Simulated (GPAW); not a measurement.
# Pb (Fm-3m) in GPAW: further runs

The runs below take Pb through relaxation of cell and atoms, with PBEsol.

All numbers are computed with GPAW 26.7.0; they aren't measurements. Logs are shortened: lines on timing, memory, paths and dates and some standing lists are left out, and cuts for length are marked. The log counts tension as positive stress, the text compression.

## (1) The structure

Symmetry: Fm-3m, No. 225, cubic system. Conventional cell: a = 4.950 Å, b = 4.950 Å, c = 4.950 Å, α = 90.00°, β = 90.00°, γ = 90.00°. Pb (site symmetry m-3m) has 12 Pb at 3.50 Å as nearest neighbours.

## (2) Relaxation of cell and atoms, PBEsol

File run.py:

```python
from ase import Atoms
from ase.filters import FrechetCellFilter
from ase.io import write
from ase.optimize import BFGS
from gpaw import GPAW, PW, setup_paths

setup_paths.insert(0, '.')

atoms = Atoms(['Pb'],
              cell=[[0.0, 2.47502, 2.47502],
                    [2.47502, 0.0, 2.47502],
                    [2.47502, 2.47502, 0.0]],
              scaled_positions=[[0.0, 0.0, 0.0]],
              pbc=True)

calc = GPAW(mode=PW(600),
            xc='PBEsol',
            kpts={'size': (9, 9, 9), 'gamma': True},
            occupations={'name': 'fermi-dirac', 'width': 0.05},
            nbands=14,
            convergence={'density': 1e-05, 'forces': 0.0001},
            maxiter=150,
            txt='gpaw.txt')
atoms.calc = calc
opt = BFGS(FrechetCellFilter(atoms), trajectory='relax.traj', logfile='-')
done = opt.run(fmax=0.02, steps=60)
calc.write('gs.gpw')
write('result.traj', atoms)
print('Converged:', done)
print('Cell:', atoms.cell.cellpar().round(4))
print('Volume:', round(atoms.get_volume(), 4))
print(atoms.get_scaled_positions().round(5))
```

Potentials or basis: PAW data sets generated in the run's folder for this functional, pw.

Started as:

```bash
$ gpaw-setup -f PBEsol Pb
$ OMP_NUM_THREADS=1 python run.py
```

gpaw.txt:

```text
__  _  _
 | _ |_)|_||  |
 |__||  | ||/\| - 26.7.0

Input parameters:
  mode=PW(ecut=600.0),
  convergence={'density': 1e-05, 'forces': 0.0001},
  kpts=MonkhorstPack(size=(9, 9, 9), gamma=True),
  maxiter=150,
  nbands=14,
  occupations=Occupations(name='fermi-dirac', width=0.05),
  xc=XC(name='PBEsol')

Diagonalizing LCAO Hamiltonian
Converting LCAO to pw mode

       Pb

Atoms  # Å, Bohr magnetons
|   | symbol |        x |        y |        z |    initial magnetic moments |
|---|--------|----------|----------|----------|-----------------------------|
| 0 |     Pb | 0.000000 | 0.000000 | 0.000000 | ( 0.0000,  0.0000,  0.0000) |

Unit cell  # Å
| periodic |        x |        y |        z |  lengths |    angles |
|----------|----------|----------|----------|----------|-----------|
|      yes | 0.000000 | 2.475020 | 2.475020 | 3.500207 | 60.000000 |
|      yes | 2.475020 | 0.000000 | 2.475020 | 3.500207 | 60.000000 |
|      yes | 2.475020 | 2.475020 | 0.000000 | 3.500207 | 60.000000 |

Number of symmetries: 48
Symmetry operations  # r_c * U_cc + t_c -> r_c
|    | kind |            matrix            |
|----|------|------------------------------|
|  0 |  σ   |  1, 0, 0,  1, 0,-1,  1,-1, 0 |
|  1 |  C2  |  1, 0, 0,  1,-1, 0,  1, 0,-1 |
|  2 |  E   |  1, 0, 0,  0, 1, 0,  0, 0, 1 |
|  3 |  σ   |  1, 0, 0,  0, 0, 1,  0, 1, 0 |
|  4 |  C4  |  1, 0,-1,  1, 0, 0,  1,-1, 0 |
|  5 |  S6  |  1, 0,-1,  1,-1, 0,  1, 0, 0 |
|  6 |  σ   |  1, 0,-1,  0, 1,-1,  0, 0,-1 |
|  7 |  C3  |  1, 0,-1,  0, 0,-1,  0, 1,-1 |
|  8 |  S6  |  1,-1, 0,  1, 0, 0,  1, 0,-1 |
[... 198 lines left out ...]
No gap
No difference between direct/indirect transitions

Stress tensor  # eV/Ang^3
|         x |         y |         z |
|-----------|-----------|-----------|
|  0.005372 |  0.000000 | -0.000000 |
|  0.000000 |  0.005372 | -0.000000 |
| -0.000000 | -0.000000 |  0.005372 |

Forces  # eV/Ang
|       x |       y |        z |
|---------|---------|----------|
| 0.00000 | 0.00000 | -0.00000 |  # Pb   0

Interpolating wave functions to new cell

       Pb

Atoms  # Å, Bohr magnetons
|   | symbol |        x |         y |         z |    initial magnetic moments |
|---|--------|----------|-----------|-----------|-----------------------------|
| 0 |     Pb | 0.000000 | -0.000000 | -0.000000 | ( 0.0000,  0.0000,  0.0000) |

Unit cell  # Å
| periodic |         x |        y |        z |  lengths |    angles |
|----------|-----------|----------|----------|----------|-----------|
|      yes | -0.000000 | 2.469268 | 2.469268 | 3.492072 | 60.000000 |
|      yes |  2.469268 | 0.000000 | 2.469268 | 3.492072 | 60.000000 |
|      yes |  2.469268 | 2.469268 | 0.000000 | 3.492072 | 60.000000 |

Number of symmetries: 48
Symmetry operations  # r_c * U_cc + t_c -> r_c
|    | kind |            matrix            |
|----|------|------------------------------|
|  0 |  σ   |  1, 0, 0,  1, 0,-1,  1,-1, 0 |
|  1 |  C2  |  1, 0, 0,  1,-1, 0,  1, 0,-1 |
|  2 |  E   |  1, 0, 0,  0, 1, 0,  0, 0, 1 |
|  3 |  σ   |  1, 0, 0,  0, 0, 1,  0, 1, 0 |
|  4 |  C4  |  1, 0,-1,  1, 0, 0,  1,-1, 0 |
|  5 |  S6  |  1, 0,-1,  1,-1, 0,  1, 0, 0 |
|  6 |  σ   |  1, 0,-1,  0, 1,-1,  0, 0,-1 |
|  7 |  C3  |  1, 0,-1,  0, 0,-1,  0, 1,-1 |
|  8 |  S6  |  1,-1, 0,  1, 0, 0,  1, 0,-1 |
[... 149 lines left out ...]
SCF iterations
|iter     | |      energy | eigst |  dens |force |
|---------|-|-------------|-------|-------|------|
|iter:   1| |   -4.268929 | -2.03 |       |      |
|iter:   2| |   -4.268489 | -4.17 | -2.36 |      |
|iter:   3| |   -4.266391c| -3.73 | -2.40 |      |
|iter:   4| |   -4.266404c| -4.80 | -3.10 |      |
|iter:   5| |   -4.266444c| -4.83 | -3.41 |      |
|iter:   6| |   -4.266443c| -6.69 | -4.29 |      |
|iter:   7| |   -4.266442c| -7.80c| -4.80 |      |
|iter:   8| |   -4.266442c| -8.59c| -5.80c|      |
|iter:   9| |   -4.266442c| -9.18c| -6.28c|-24.06c|

Converged in 9 steps
Energy contributions relative to reference atoms: (reference = -567122.994261)
[... 34 lines left out ...]
No gap
No difference between direct/indirect transitions

Stress tensor  # eV/Ang^3
|         x |         y |        z |
|-----------|-----------|----------|
|  0.003342 | -0.000000 | 0.000000 |
| -0.000000 |  0.003342 | 0.000000 |
|  0.000000 |  0.000000 | 0.003342 |

Forces  # eV/Ang
|       x |        y |        z |
|---------|----------|----------|
| 0.00000 | -0.00000 | -0.00000 |  # Pb   0

Interpolating wave functions to new cell

       Pb

Atoms  # Å, Bohr magnetons
|   | symbol |        x |        y |         z |    initial magnetic moments |
|---|--------|----------|----------|-----------|-----------------------------|
| 0 |     Pb | 0.000000 | 0.000000 | -0.000000 | ( 0.0000,  0.0000,  0.0000) |

Unit cell  # Å
| periodic |        x |         y |         z |  lengths |    angles |
|----------|----------|-----------|-----------|----------|-----------|
|      yes | 0.000000 |  2.459998 |  2.459998 | 3.478963 | 60.000000 |
|      yes | 2.459998 | -0.000000 |  2.459998 | 3.478963 | 60.000000 |
|      yes | 2.459998 |  2.459998 | -0.000000 | 3.478963 | 60.000000 |

Number of symmetries: 48
Symmetry operations  # r_c * U_cc + t_c -> r_c
|    | kind |            matrix            |
|----|------|------------------------------|
|  0 |  σ   |  1, 0, 0,  1, 0,-1,  1,-1, 0 |
|  1 |  C2  |  1, 0, 0,  1,-1, 0,  1, 0,-1 |
|  2 |  E   |  1, 0, 0,  0, 1, 0,  0, 0, 1 |
|  3 |  σ   |  1, 0, 0,  0, 0, 1,  0, 1, 0 |
|  4 |  C4  |  1, 0,-1,  1, 0, 0,  1,-1, 0 |
|  5 |  S6  |  1, 0,-1,  1,-1, 0,  1, 0, 0 |
|  6 |  σ   |  1, 0,-1,  0, 1,-1,  0, 0,-1 |
|  7 |  C3  |  1, 0,-1,  0, 0,-1,  0, 1,-1 |
|  8 |  S6  |  1,-1, 0,  1, 0, 0,  1, 0,-1 |
[... 198 lines left out ...]
No gap
No difference between direct/indirect transitions

Stress tensor  # eV/Ang^3
|         x |         y |         z |
|-----------|-----------|-----------|
| -0.000099 |  0.000000 |  0.000000 |
|  0.000000 | -0.000099 | -0.000000 |
|  0.000000 | -0.000000 | -0.000099 |

Forces  # eV/Ang
|       x |        y |        z |
|---------|----------|----------|
| 0.00000 | -0.00000 | -0.00000 |  # Pb   0

# Writing to gs.gpw (mode='')
```

Wall time 28 s (1 thread of Intel Xeon Platinum 8259CL at 2.50GHz (Skylake/Cascade Lake), shared host); peak memory 0.16 GiB.

What came out:

* Free energy: -4.2685 eV
* Relaxed volume: 29.77 Å³/atom
* Relaxed cell: a = 3.479 Å, b = 3.479 Å, c = 3.479 Å, α = 60.00°, β = 60.00°, γ = 60.00°
* Space group after relaxing (to 0.05 Å): Fm-3m (No. 225)
* Energy gained by relaxing: 1.5 meV/atom
* Ionic steps: 3
* Pressure after relaxing: 0.0 GPa
* Band gap on the k mesh: none (metal or under the smearing width)

The path:
```
step  energy change (eV)  largest force (eV/Å)  pressure (GPa)  volume (Å³)
   1              0.0000                0.0000           -0.86        30.32
   2             -0.0009                0.0000           -0.54        30.11
   3             -0.0015                0.0000            0.02        29.77
```

Final structure:
```
Pb
1.0
     0.00000    2.46000    2.46000
     2.46000    0.00000    2.46000
     2.46000    2.46000    0.00000
Pb
1
Direct
  0.00000 0.00000 0.00000
```

Caveat: the real-space grid changes only in steps as the cell moves. Spin-orbit coupling is left out, which matters for the levels of Pb.

## (3) Relaxation of cell and atoms, PBEsol, target pressure 2 GPa, at which the enthalpy is minimised

Changes to run.py since step 2:

```diff
@@ -4,2 +4,3 @@
 from ase.optimize import BFGS
+from ase.units import GPa
 from gpaw import GPAW, PW, setup_paths
@@ -24,3 +25,3 @@
 atoms.calc = calc
-opt = BFGS(FrechetCellFilter(atoms), trajectory='relax.traj', logfile='-')
+opt = BFGS(FrechetCellFilter(atoms, scalar_pressure=2 * GPa), trajectory='relax.traj', logfile='-')
 done = opt.run(fmax=0.02, steps=60)
```

Potentials or basis: PAW data sets generated in the run's folder for this functional, pw.

Started as:

```bash
$ gpaw-setup -f PBEsol Pb
$ OMP_NUM_THREADS=1 python run.py
```

Wall time 35 s (1 thread of Intel Xeon Platinum 8259CL at 2.50GHz (Skylake/Cascade Lake), shared host); peak memory 0.17 GiB.

The run converged. Its results:

* Free energy: -4.2621 eV
* Relaxed volume: 28.72 Å³/atom
* Relaxed cell: a = 3.437 Å, b = 3.437 Å, c = 3.437 Å, α = 60.00°, β = 60.00°, γ = 60.00°
* Space group after relaxing (to 0.05 Å): Fm-3m (No. 225)
* Energy change on relaxing (the enthalpy is what falls): +5.1 meV/atom
* Ionic steps: 4
* Pressure after relaxing: 2.0 GPa
* Band gap on the k mesh: none (metal or under the smearing width)

Step by step:
```tsv
step	energy change (eV)	largest force (eV/Å)	pressure (GPa)	volume (Å³)
1	0.0000	0.0000	-0.86	30.32
2	-0.0013	0.0000	0.27	29.63
3	0.0061	0.0000	2.14	28.65
4	0.0051	0.0000	1.99	28.72
```

Final structure:
```
Pb
1.0
     0.00000    2.43055    2.43055
     2.43055    0.00000    2.43055
     2.43055    2.43055    0.00000
Pb
1
Direct
  0.00000 0.00000 0.00000
```

Levels at points of the mesh, in eV from the Fermi level:
```csv
k point,band 3,band 4,band 5,band 6,band 7,band 8,band 9,band 10
"(0.00, 0.00, 0.00)",-16.84,-16.68,-16.68,-11.89,8.02,8.02,8.02,10.05
```

Caveat: the real-space grid changes only in steps as the cell moves. Spin-orbit coupling is left out, which matters for the levels of Pb.

## (4) How close it comes

Step 2. The cell as given is a measured one (30.32 Å³/atom); PBEsol puts the equilibrium volume -1.8 % from it, thermal expansion not counted.
